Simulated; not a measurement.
Computed properties of NbIr3

```yaml
crystal:
  lattice:
    - [3.89000, 0.00000, 0.00000]
    - [0.00000, 3.89000, 0.00000]
    - [0.00000, 0.00000, 3.89000]
  atoms:
    - { symbol: Nb, position: [0.00000, 0.00000, 0.00000] }
    - { symbol: Ir, position: [0.00000, 0.50000, 0.50000] }
    - { symbol: Ir, position: [0.50000, 0.00000, 0.50000] }
    - { symbol: Ir, position: [0.50000, 0.50000, 0.00000] }
```

Atoms are numbered in the order listed.

The geometry is COD entry 1538111, unchecked; take it as a test cell.

No spin–orbit coupling, which matters for the heavy atoms here.

Levels of theory: DFT, LDA, all-electron LAPW, scalar-relativistic; DFT, LDA, PAW with the program's default frozen-core files, scalar-relativistic.

For LAPW: a Γ-centred 9×9×9 k mesh, Fermi–Dirac smearing of 0.03 eV, basis error target 1 meV/atom, no spin polarisation. PAW takes a cutoff of 420 eV at this cell (files made with PBE, cores remade for this functional). The runs share mesh, smearing and spin set-up. Values come from LAPW unless marked.

- Löwdin charges (with 0.60 e of the cell spilling out of the atomic basis, so their sizes and signs hang on that basis): Nb1 -0.13, Ir2 0.24 e
- Volume per atom: 14.72 Å³

Task: Pressure at this cell: what does the calculation give?

Result: -76.4 kbar.

Task: Bader charges (from the PAW run): what does the calculation give?

Result: Nb1 +1.51, Ir2 -0.50 e.

Task: Predict this quantity. Density of states at the Fermi level (0.2 eV bin).

Result: 1.47 states/eV per cell.

Task: Band gap: what does the calculation give?

Result: none: bands cross the Fermi level, a metal.

Time and hardware: of two timed runs behind this (inputs of 4 atoms), the shorter needed 28 s of wall time and the longer 2.8 min, on one thread of Arm Neoverse V2. Launch command: `dft run input.yaml --threads 1 --pin off --max-ram 4096MiB --backend cpu --events-out ev --progress --plain --runs-dir out`. The hosts were shared with other jobs. The program was a development build.
